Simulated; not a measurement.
**Notes on a calculation: NaGdS2 (NaFeO2-type structure)**

**The experiment.** The Crystallography Open Database holds a measured cell of trigonal NaGdS2 (space group R-3m) at 293 K (2022, doi:10.1021/acs.chemmater.1c04105): a, c = 4.013, 19.919 Å, 23.16 Å³/atom.

Level of theory: DFT, PBE+U (U_eff = 6 eV on Gd 4f), scalar-relativistic, collinear spin; plane waves to 420 eV with PAW datasets, Γ-centred 8×8×8 mesh, 0.05 eV Gaussian smearing; PAW files: the program's generated set soft_2.

The start was a prototype's sites filled with these elements; the Crystallography Open Database holds the compound in this structure.

Starting cell, 1 % over the database's volume:

```xyz
4
Lattice="1.9521 1.1270 7.0868 -1.9521 1.1270 7.0868 0.0000 -2.2541 7.0868" Properties=species:S:1:pos:R:3 pbc="T T T"
Na    0.0000    0.0000   10.6302
Gd    0.0000    0.0000    0.0000
S     0.0000    0.0000    5.6702
S     0.0000    0.0000   15.5903
```

Moments typed, the run going on from the state of an earlier one (μB, in the order of the atoms): 0.0, 7.0, 0.0, 0.0.

The steps in volume:

| run | level | k-mesh | kind | V (Å³/atom) | P (GPa) | E − E(final) (meV/atom) | gap on the mesh (eV) | largest moment (μB) |
| --- | --- | --- | --- | --- | --- | --- | --- | --- |
| 1 | PBE+U | 6×6×6 | fixed cell | 23.39 | 6.5 | – | 2.00 | 6.95 |
| 2 | PBE+U | 6×6×6 | shape and atoms relaxed, volume fixed | 23.39 | 0.4 | – | 1.96 | 6.98 |
| 3 | PBE+U | 6×6×6 | shape and atoms relaxed, volume fixed | 23.45 | 0.3 | – | 1.97 | 6.98 |
| 4 | PBE+U | 8×8×8 | shape and atoms relaxed, volume fixed | 23.45 | 0.3 | 0.2 | 1.97 | 6.98 |
| 5 | PBE+U | 8×8×8 | shape and atoms relaxed, volume fixed | 23.49 | 0.2 | 0.1 | 1.98 | 6.98 |
| 6 | PBE+U | 8×8×8 | shape and atoms relaxed, volume fixed | 23.61 | 0.0 | 0.0 | 1.99 | 6.98 |

The final structure (symmetry read at 0.01 Å). It takes space group R-3m (No. 166, trigonal). The conventional cell has a = 4.038 Å, b = 4.038 Å, c = 20.072 Å, α = 90.00°, β = 90.00°, γ = 120.00°. Around Na (site symmetry -3m) lie 6 S at 2.95 Å. Gd (site symmetry -3m) has 6 S at 2.79 Å as nearest neighbours. S (site symmetry 3m) is surrounded by 3 Gd at 2.79 Å and 3 Na at 2.95 Å. (Shells end 15 % past the nearest neighbour.)

Of 6 converged starts of the open shells, 6 reached the lowest state found. Among 6 magnetic starts the lowest energy, to 0.5 meV/atom, came from: ferromagnetic; antiferromagnetic, doubled cell, propagation vector (0, 0, 1/2); antiferromagnetic, doubled cell, propagation vector (0, 1/2, 1/2); antiferromagnetic, doubled cell, propagation vector (1/2, 1/2, 1/2); small parallel starting moments. The next state (no spin polarisation) lies 2678.8 meV/atom higher. At the final geometry the gap, band path included, is 1.99 eV and the site spin moments are Gd 6.98 μB. The equation of state gives B0 = 42 GPa and B0′ = 4.5. The runs in the table took roughly 11 core-minutes.

**Comparison.** The computed cell (4.038, 20.072 Å, 23.61 Å³/atom) differs from the database's by +2.0 % in volume, about +0.7 % in length. PBE tends to overestimate volumes, and a Hubbard U, which takes the open shell out of the bonding, usually adds to that.

These numbers lack spin–orbit coupling. The run wasn't fully tested for a lower electronic state. Site moments are of spin, integrated over atomic spheres.
